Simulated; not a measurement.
# Relaxation of Ti₂Sn

All numbers below come from an electronic-structure code, DFT r2SCAN, scalar-relativistic, plane waves, PAW. (500 eV cutoff, 12×12×6 k-mesh, Gaussian smearing of 0.10 eV, no spin polarisation)

What was changed: relaxed at 1 GPa.

Command:

```bash
dft run input.yaml --threads 1 --pin off --max-ram 2560MiB --backend cpu --events-out ev --progress --plain --runs-dir out
```

Input:

```yaml
crystal:
  lattice:
    - [4.71506812, 0.0, 0.0]
    - [-2.35753406, 4.0833687725, 0.0]
    - [0.0, 0.0, 5.5993005212]
  atoms:
    - { symbol: Ti, position: [0.3333333333, 0.6666666667, 0.75] }
    - { symbol: Ti, position: [0.6666666667, 0.3333333333, 0.25] }
    - { symbol: Ti, position: [0.0, 0.0, 0.0] }
    - { symbol: Ti, position: [0.0, 0.0, 0.5] }
    - { symbol: Sn, position: [0.3333333333, 0.6666666667, 0.25] }
    - { symbol: Sn, position: [0.6666666667, 0.3333333333, 0.75] }
basis:
  ecutwfc: 500
kpoints:
  mp_grid: { grid: [12, 12, 6] }
hamiltonian:
  xc: r2scan
scf:
  occupations: { method: gaussian, width: 0.1 }
output:
  forces: true
  stress: true
  eigenvalues: true
relax:
  adjacent_minimum: "off"
  f_tol: 0.008
  max_steps: 50
  cell: { stress_tol: 0.08, p_target: 1.0 }
```

F is the free energy. Steps run on the plane waves of an earlier cell, but the last one, and at times one on the way, on a freshly chosen basis, so a repeated geometry can differ a little in energy. The relaxation lowers the enthalpy F + PV at the target pressure, so F itself can rise.

Steps:

| step | F − F(1) (eV) | largest force component (eV/Å) | V (Å³/atom) | P (GPa) |
| --- | --- | --- | --- | --- |
| 1 | 0.0000 | 0.000 | 17.968 | 1.23 |
| 2 | -0.0027 | 0.000 | 18.050 | 0.64 |
| 3 | -0.0013 | 0.000 | 18.000 | 1.00 |
| 4 | -0.0013 | 0.000 | 18.000 | 1.00 |

Relaxed structure:

```
CELL_PARAMETERS angstrom
4.71834 0.00000 0.00000
-2.35917 4.08620 0.00000
0.00000 0.00000 5.60150
ATOMIC_POSITIONS crystal
Ti 0.33333 0.66667 0.75000
Ti 0.66667 0.33333 0.25000
Ti 0.00000 0.00000 0.00000
Ti 0.00000 0.00000 0.50000
Sn 0.33333 0.66667 0.25000
Sn 0.66667 0.33333 0.75000
```

It takes space group P6_3/mmc (No. 194, hexagonal). The conventional cell has a = 4.718 Å, b = 4.718 Å, c = 5.601 Å, α = 90.00°, β = 90.00°, γ = 120.00°. Ti (site symmetry -6m2) is surrounded by 5 Sn at 2.72 to 2.80 Å and 6 Ti at 3.06 Å. Ti (site symmetry -3m) has 8 Ti at 2.80 to 3.06 Å and 6 Sn at 3.06 Å as nearest neighbours. Around Sn (site symmetry -6m2) lie 11 Ti at 2.72 to 3.06 Å.

The run converged. Time: 3.4 min on 1 thread of Arm Neoverse V1, on a shared host, peak memory 0.84 GiB.